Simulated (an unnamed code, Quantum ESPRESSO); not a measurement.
Given: the input of a run of Quantum ESPRESSO 7.5 on FeSb. Atoms were shifted at random by some hundredths of an Å from the given cell, which wasn't relaxed again for these runs. 

The input pw.in:

```
&CONTROL
  calculation = 'scf'
  prefix = 'pwscf'
  outdir = './tmp'
  pseudo_dir = './pseudo'
  tprnfor = .true.
  tstress = .true.
  disk_io = 'nowf'
/
&SYSTEM
  ibrav = 0
  nat = 4
  ntyp = 2
  ecutwfc = 56
  ecutrho = 448
  nbnd = 45
  occupations = 'smearing'
  smearing = 'fd'
  degauss = 0.00367493
  nspin = 2
  starting_magnetization(1) = 0
  starting_magnetization(2) = 0.1875
/
&ELECTRONS
  conv_thr = 8d-10
  electron_maxstep = 120
  mixing_beta = 0.3
/
ATOMIC_SPECIES
Sb   121.7600 sb_pbesol_v1.4.uspp.F.UPF
Fe    55.8450 fe_pbesol_v1.5.uspp.F.UPF
CELL_PARAMETERS angstrom
   4.0600000000    0.0000000000    0.0000000000
  -2.0300000000    3.5160631394    0.0000000000
   0.0000000000    0.0000000000    5.1300000000
ATOMIC_POSITIONS crystal
Sb     0.6653080000    0.3240550000    0.7481270000
Sb     0.3512540000    0.6792930000    0.2477980000
Fe     0.0001900000    0.0058100000    0.4942290000
Fe    -0.0094440000   -0.0045030000   -0.0047140000
K_POINTS automatic
8 8 5 0 0 0
```

Potentials or basis: GBRV 1.5 PBEsol.

Command:

```sh
$ OMP_NUM_THREADS=1 mpirun -n 2 pw.x -nk 2 -in pw.in > pw.out
```

Problem. What does the same run look like in the unnamed code? Potentials or basis there: all-electron LAPW, scalar-relativistic.

Solution. As run (cutoffs and basis follow the program's own potentials, and thresholds, step limits or extra output files can differ):

input.yaml

```yaml
crystal:
  lattice:
    - [4.06, 0.0, 0.0]
    - [-2.03, 3.5160631394, 0.0]
    - [0.0, 0.0, 5.13]
  atoms:
    - { symbol: Sb, position: [0.665308, 0.324055, 0.748127] }
    - { symbol: Sb, position: [0.351254, 0.679293, 0.247798] }
    - { symbol: Fe, position: [0.00019, 0.00581, 0.494229], spin: 3.0 }
    - { symbol: Fe, position: [-0.009444, -0.004503, -0.004714], spin: 3.0 }
kpoints:
  mp_grid: { grid: [8, 8, 5] }
scf:
  occupations: { method: fermi_dirac, width: 0.05 }
hamiltonian:
  xc: pbesol
  pseudopotentials: { kind: all_electron, lapw: { basis_error: 0.001 } }
magnetization:
  spin_polarized: true
output:
  forces: true
  stress: true
  eigenvalues: true
  populations: true
```

Potentials or basis: all-electron LAPW, scalar-relativistic.

Run with:

```console
$ dft run input.yaml --threads 4 --pin off --max-ram 12288MiB --backend cpu --events-out ev --progress --plain --runs-dir out
```

Both were run:

|  | Quantum ESPRESSO | unnamed code |
| --- | --- | --- |
| Pressure | -7.8 GPa | -8.9 GPa |
| Largest force | 0.577 eV/Å | 0.562 eV/Å |
| Net moment | 3.24 μB per cell | 2.98 μB per cell |
| Absolute moment | 3.87 μB per cell | 3.57 μB per cell |

Where the unnamed code's input types no cutoff or centring, it takes its own default and a Γ-centred mesh.

The magnetic state is the one that the start led to; the real crystal's order can differ.

Pressure is positive in compression.

Wall times with 4 atoms in the input: PBEsol single point in the unnamed code, 7.6 min on 4 threads of Arm Neoverse N1. The hosts were shared, so the times are rough. The unnamed code was a development build.
